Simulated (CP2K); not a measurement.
A run of CP2K 2026.2 is set up as follows.

The input wc_bands.inp:

```
&GLOBAL
  PROJECT wc_bands
  RUN_TYPE ENERGY_FORCE
  PRINT_LEVEL LOW
&END GLOBAL
&FORCE_EVAL
  METHOD QS
  STRESS_TENSOR ANALYTICAL
  &DFT
    BASIS_SET_FILE_NAME BASIS_MOLOPT_UZH
    POTENTIAL_FILE_NAME POTENTIAL_UZH
    &MGRID
      CUTOFF 450
      REL_CUTOFF 60
      NGRIDS 4
    &END MGRID
    &QS
      METHOD GPW
      EPS_DEFAULT 1.0E-9
    &END QS
    &KPOINTS
      SCHEME MONKHORST-PACK 10 10 10
      GAMMA_CENTERED T
      SYMMETRY T
      SYMMETRY_BACKEND SPGLIB
    &END KPOINTS
    &SCF
      SCF_GUESS ATOMIC
      EPS_SCF 1.0E-6
      MAX_SCF 100
      ADDED_MOS 13
      CHOLESKY OFF
      EPS_EIGVAL 1.0E-7
      &DIAGONALIZATION ON
        ALGORITHM STANDARD
      &END DIAGONALIZATION
      &MIXING ON
        METHOD BROYDEN_MIXING
        ALPHA 0.4
        BETA 1.5
        NBUFFER 8
      &END MIXING
      &SMEAR ON
        METHOD FERMI_DIRAC
        ELECTRONIC_TEMPERATURE [K] 300.557
      &END SMEAR
    &END SCF
    &XC
      &XC_FUNCTIONAL
        &GGA_X_PBE_SOL
        &END GGA_X_PBE_SOL
        &GGA_C_PBE_SOL
        &END GGA_C_PBE_SOL
      &END XC_FUNCTIONAL
    &END XC
    &PRINT
      &KPOINTS ON
      &END KPOINTS
      &MULLIKEN ON
      &END MULLIKEN
      &MO ON
        ENERGIES T
        OCCUPATION_NUMBERS T
        &EACH
          QS_SCF 0
        &END EACH
        ADD_LAST NUMERIC
      &END MO
      &LOWDIN ON
      &END LOWDIN
      &HIRSHFELD ON
        SHAPE_FUNCTION DENSITY
      &END HIRSHFELD
      &BAND_STRUCTURE
        FILE_NAME bands.bs
        ADDED_MOS 4
        &KPOINT_SET
          UNITS B_VECTOR
          NPOINTS 8
          SPECIAL_POINT GAMMA 0.00000000 0.00000000 0.00000000
          SPECIAL_POINT X 0.50000000 0.00000000 0.50000000
          SPECIAL_POINT W 0.50000000 0.25000000 0.75000000
          SPECIAL_POINT K 0.37500000 0.37500000 0.75000000
          SPECIAL_POINT GAMMA 0.00000000 0.00000000 0.00000000
          SPECIAL_POINT L 0.50000000 0.50000000 0.50000000
          SPECIAL_POINT U 0.62500000 0.25000000 0.62500000
          SPECIAL_POINT W 0.50000000 0.25000000 0.75000000
          SPECIAL_POINT L 0.50000000 0.50000000 0.50000000
          SPECIAL_POINT K 0.37500000 0.37500000 0.75000000
        &END KPOINT_SET
        &KPOINT_SET
          UNITS B_VECTOR
          NPOINTS 8
          SPECIAL_POINT U 0.62500000 0.25000000 0.62500000
          SPECIAL_POINT X 0.50000000 0.00000000 0.50000000
        &END KPOINT_SET
      &END BAND_STRUCTURE
    &END PRINT
  &END DFT
  &SUBSYS
    &CELL
      ABC 3.1009234508 3.1009234508 3.1009234508
      ALPHA_BETA_GAMMA 60.0000000005 59.9999999999 60.0000000002
      PERIODIC XYZ
    &END CELL
    &COORD
      SCALED
      W   0.0000000000 0.0000000000 0.0000000000
      C   0.5000000000 0.5000000000 0.5000000000
    &END COORD
    &KIND W
      BASIS_SET TZVP-MOLOPT-PBE-GTH-q14
      POTENTIAL GTH-PBE-q14
    &END KIND
    &KIND C
      BASIS_SET TZVP-MOLOPT-PBE-GTH-q4
      POTENTIAL GTH-PBE-q4
    &END KIND
    &PRINT
      &ATOMIC_COORDINATES ON
      &END ATOMIC_COORDINATES
      &CELL ON
      &END CELL
    &END PRINT
  &END SUBSYS
  &PRINT
    &FORCES ON
    &END FORCES
    &STRESS_TENSOR ON
    &END STRESS_TENSOR
  &END PRINT
&END FORCE_EVAL
```

Potentials or basis: POTENTIAL_UZH W GTH-PBE-q14, C GTH-PBE-q4; TZVP-MOLOPT-PBE-GTH basis.

Command:

```bash
$ OMP_NUM_THREADS=1 cp2k.psmp -i wc_bands.inp -o wc_bands.out
```

Question: Predict the Hirshfeld charges.

Answer: W +0.27; C -0.27 e.

Question: Estimate the band gap on the k mesh.

Answer: None (metal or under the smearing width).

Question: Estimate the Mulliken charges.

Answer: W -0.11; C +0.11 e.

Question: Predict the pressure.

Answer: -11.7 GPa.

Levels at the corners of the path, in eV from the Fermi level:
| point | band 5 | band 6 | band 7 | band 8 | band 9 | band 10 | band 11 | band 12 | band 13 | band 14 |
| --- | --- | --- | --- | --- | --- | --- | --- | --- | --- | --- |
| Γ | -15.88 | -2.81 | -2.81 | -2.81 | -1.21 | -1.21 | -1.21 | -1.01 | -1.01 | 6.97 |
| X | -13.65 | -5.88 | -5.68 | -2.62 | -2.62 | 0.84 | 2.26 | 2.26 | 5.43 | 7.38 |
| W | -12.73 | -6.42 | -6.16 | -6.16 | 0.42 | 0.42 | 2.26 | 3.43 | 4.91 | 11.84 |
| K | -12.85 | -7.07 | -6.01 | -4.96 | -1.80 | 1.40 | 2.51 | 4.84 | 4.84 | 9.88 |
| Γ | -15.88 | -2.81 | -2.81 | -2.81 | -1.21 | -1.21 | -1.21 | -1.01 | -1.01 | 6.97 |
| L | -11.25 | -9.91 | -6.67 | -6.67 | 1.03 | 1.03 | 2.34 | 5.10 | 8.87 | 8.87 |
| U | -12.85 | -7.07 | -6.01 | -4.96 | -1.80 | 1.40 | 2.51 | 4.84 | 4.84 | 9.88 |
| W | -12.73 | -6.42 | -6.16 | -6.16 | 0.42 | 0.42 | 2.26 | 3.43 | 4.91 | 11.84 |
| L | -11.25 | -9.91 | -6.67 | -6.67 | 1.03 | 1.03 | 2.34 | 5.10 | 8.87 | 8.87 |
| K | -12.85 | -7.07 | -6.01 | -4.96 | -1.80 | 1.40 | 2.51 | 4.84 | 4.84 | 9.88 |
| U | -12.85 | -7.07 | -6.01 | -4.96 | -1.80 | 1.40 | 2.51 | 4.84 | 4.84 | 9.88 |
| X | -13.65 | -5.88 | -5.68 | -2.62 | -2.62 | 0.84 | 2.26 | 2.26 | 5.43 | 7.38 |

Caveat: the potentials were made for another functional, which shifts forces and pressure; spin-orbit coupling is left out, which moves the levels of the heavy elements; the basis of atomic orbitals isn't converged, which shifts pressures, moduli and gaps.

Run time: the PBEsol band structure behind this (2 atoms in its input) took 89 s of wall time on one thread of Arm Neoverse V2. The host was shared, so the time is rough.
